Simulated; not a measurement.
Two inputs for MgSO₃

Cell: a Materials Project structure (computed, not necessarily an observed phase), taken as it stands.

```cif
data_MgSO3
_symmetry_space_group_name_H-M 'P2_1/c'
_symmetry_Int_Tables_number 14
_cell_length_a 4.3549
_cell_length_b 8.7676
_cell_length_c 6.5097
_cell_angle_alpha 90.000
_cell_angle_beta 92.665
_cell_angle_gamma 90.000
loop_
_atom_site_label
_atom_site_type_symbol
_atom_site_symmetry_multiplicity
_atom_site_Wyckoff_symbol
_atom_site_fract_x
_atom_site_fract_y
_atom_site_fract_z
Mg Mg 4 e 0.7644 0.2243 0.0252
S S 4 e 0.7443 0.5736 0.2136
O9 O 4 e 0.9101 0.1161 0.3072
O11 O 4 e 0.7490 0.3987 0.2505
O12 O 4 e 0.6854 0.6449 0.4251
```

One atom of each set is listed.

Reference run. Computed with an electronic-structure code: DFT, PBE, plane waves and PAW, scalar-relativistic, 420 eV cutoff, Γ-centred 5×3×4 k-points, Fermi–Dirac smearing 0.02 eV.

(1) The input is changed as follows: `hamiltonian.hubbard`: not typed → {sites: [{species: O, l: p, u_eff: -5.0}]}; `scf.max_iter`: not typed → 100. What happens to V_zz (10²¹ V/m²) and η?

Results:

(1) 

| site | V_zz reference | η reference | V_zz changed | η changed |
| --- | --- | --- | --- | --- |
| Mg | 1.72 | 0.53 | 1.57 | 0.50 |
| S | -20.7 | 0.04 | -18.25 | 0.02 |
| O9 | 12.64 | 0.20 | 10.96 | 0.28 |
| O11 | 12.71 | 0.29 | 11.14 | 0.37 |
| O12 | 12.60 | 0.22 | 10.89 | 0.31 |

The largest change of V_zz is on S, from -20.7 to -18.25. In per cent, |V_zz| changes by -8 on Mg, -12 on S, -14 to -12 on O (all sites that start above 0.5). At these positions the changed run has forces up to 0.8 eV/Å, so its atoms aren't at their own equilibrium. Its pressure is 5 GPa, against 1 GPa in the reference run. SCF iterations: 8 and 11. The changed input holds a negative U, so its numbers aren't properties of the crystal.

Run times: of two timed runs behind this (inputs of 20 atoms), the shorter took 44 s of wall time and the longer 47 s, on one thread of Arm Neoverse V2. Launch command: `dft run input.yaml --threads 1 --pin off --max-ram 2560MiB --backend cpu --events-out ev --progress --plain --runs-dir out`. The hosts were shared, and the program was a development build.
